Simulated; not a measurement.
Runs of the program on MgSe. Symmetry: Fm-3m, No. 225, cubic system. Conventional cell: a = 5.451 Å, b = 5.451 Å, c = 5.451 Å, α = 90.00°, β = 90.00°, γ = 90.00°. Around Se (site symmetry m-3m) lie 6 Mg at 2.73 Å. Mg (site symmetry m-3m) is surrounded by 6 Se at 2.73 Å.

```csv
task,level,spin,fixed moment (μB),cell,k mesh,cutoff (eV),smearing,moments locked,other functionals evaluated on the density,basis error allowed,mesh quality,gap on the mesh (eV),pressure (GPa)
single point,PBE,off,-,as given,3 × 3 × 3,174,fermi-dirac 0.02 eV,-,-,0.002 eV/atom,coarse,(a),3.7
band structure,revPBE+D3(BJ),"collinear, ferromagnetic start, moments held on the sites",-,as given,8 × 8 × 8,191,fermi-dirac 0.1 eV,"each atom's moment, at its start value",-,0.001 eV/atom,not flagged,0.28,-
single point,PBE,off,-,"atoms moved at random, drawn with an rms of 0.05 Å",8 × 8 × 8,203,fermi-dirac 0.05 eV,-,-,0.001 eV/atom,not flagged,1.82,2.1
single point,PBE,off,-,as given,8 × 8 × 8,192,fermi-dirac 0.05 eV,-,-,0.001 eV/atom,not flagged,1.82,2.0
```

Alike in all rows: potentials or basis all-electron LAPW, scalar-relativistic.

**Question.** Fill in the values left out.

**Answer.** (a) 2.56.

Caveats: some runs use coarse meshes; an odd mesh through Γ misses points on the zone boundary, where band edges often lie (some runs); the SCF stop doesn't bound the stress (some runs); each atom's moment is held at its typed value, so this isn't a free magnetic state (some runs); the starting moments weren't kept (some runs).

A k mesh can miss the band edges, and the runs leave out spin-orbit coupling on Se.

Wall time of the runs with 2 atoms in the input: PBE single point (3 runs), 1.7 to 57 s each; revPBE+D3(BJ) band structure, 24 s. They ran on one thread of Arm Neoverse V1 or Intel Xeon Platinum 8259CL (Skylake/Cascade Lake). Launch command: `dft run input.yaml --threads 1 --pin off --max-ram 2560MiB --backend cpu --events-out ev --progress --plain --runs-dir out`. This isn't a like-for-like benchmark. The hosts were shared with other jobs. The program was a development build.
